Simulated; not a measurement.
# CuO: equation of state with PBE

The system is CuO.

```
CELL_PARAMETERS angstrom
1.99097 -2.15355 0.00000
1.99097 2.15355 0.00000
0.00000 0.00000 5.15593
ATOMIC_POSITIONS crystal
Cu 0.50000 0.00000 0.00000
Cu 0.00000 0.50000 0.50000
O 0.50000 0.50000 0.25000
O 0.50000 0.50000 0.75000
```

Measurements of this composition are mostly on another form, of space group No. 15.

- Program: an electronic-structure code
- Task: equation of state
- Functional: PBE
- Potentials or basis: built-in PAW
- Cutoff: 420 eV
- Density cutoff: 1680 eV
- k mesh: 9 × 9 × 5
- Occupations: fermi-dirac, width 0.05 eV
- Spin: no spin polarisation

```
Equilibrium volume                        : 11.16 Å³/atom
Bulk modulus at fixed shape and positions : 152 GPa
Pressure derivative of the bulk modulus   : 4.7
```

Energy against volume, from the lowest point:
| volume (Å³/atom) | energy (meV/atom) |
| --- | --- |
| 10.390 | 27.99 |
| 10.611 | 13.37 |
| 10.832 | 4.24 |
| 11.053 | 0.00 |
| 11.274 | 0.16 |
| 11.496 | 4.20 |
| 11.717 | 11.78 |

All runs of the series together: 27 s on 2 threads of AMD EPYC 7R43 64-Core Processor (Zen 3), on a shared host.

Caveat: the cell was scaled at fixed shape and fractional positions, which overstates the stiffness of a crystal with free parameters, most of all of layers and chains; the run has no spin polarisation.
